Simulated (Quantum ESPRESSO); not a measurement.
Here is a Quantum ESPRESSO 7.5 calculation.

The input pw.in:

```
&CONTROL
  calculation = 'scf'
  prefix = 'pwscf'
  outdir = './tmp'
  pseudo_dir = './pseudo'
  tprnfor = .true.
  tstress = .true.
  disk_io = 'nowf'
/
&SYSTEM
  ibrav = 0
  nat = 12
  ntyp = 2
  ecutwfc = 55
  ecutrho = 440
  nbnd = 67
  occupations = 'smearing'
  smearing = 'fd'
  degauss = 0.00367493
/
&ELECTRONS
  conv_thr = 2.4d-09
  electron_maxstep = 120
  mixing_beta = 0.5
/
ATOMIC_SPECIES
W    183.8400 W_pbe_v1.2.uspp.F.UPF
Te   127.6000 Te_pbe_v1.uspp.F.UPF
CELL_PARAMETERS angstrom
   3.4960000000    0.0000000000    0.0000000000
   0.0000000000    6.2820000000    0.0000000000
   0.0000000000    0.0000000000   14.0700000000
ATOMIC_POSITIONS crystal
W      0.0000000000    0.9005000000    0.5000000000
W      0.5000000000    0.0995000000    0.0000000000
W      0.5000000000    0.5414000000    0.5149000000
W      0.0000000000    0.4586000000    0.0149000000
Te     0.5000000000    0.8002000000    0.3600000000
Te     0.0000000000    0.1998000000    0.8600000000
Te     0.0000000000    0.8517000000    0.1107000000
Te     0.5000000000    0.1483000000    0.6107000000
Te     0.5000000000    0.3559000000    0.1551000000
Te     0.0000000000    0.6441000000    0.6551000000
Te     0.0000000000    0.2941000000    0.4035000000
Te     0.5000000000    0.7059000000    0.9035000000
K_POINTS automatic
8 5 2 0 0 0
```

Potentials or basis: SSSP 1.3 efficiency PBE.

The run is started by

```sh
$ OMP_NUM_THREADS=1 mpirun -n 2 pw.x -nk 2 -in pw.in > pw.out
```

(1) Predict the pressure.

(2) What does it give for the band gap on the k mesh?

(3) Estimate the largest force.

Results:

(1) 3.4 GPa.

(2) none (metal or under the smearing width).

(3) 0.442 eV/Å.

Caveat: this functional lacks dispersion, which binds the layers, so the pressure and a relaxed spacing across them are unreliable.

The PBE single point behind this (12 atoms in its input) needed 6.3 min of wall time on 2 MPI ranks of Intel Xeon 6975P-C (Granite Rapids). The host was shared with other jobs.
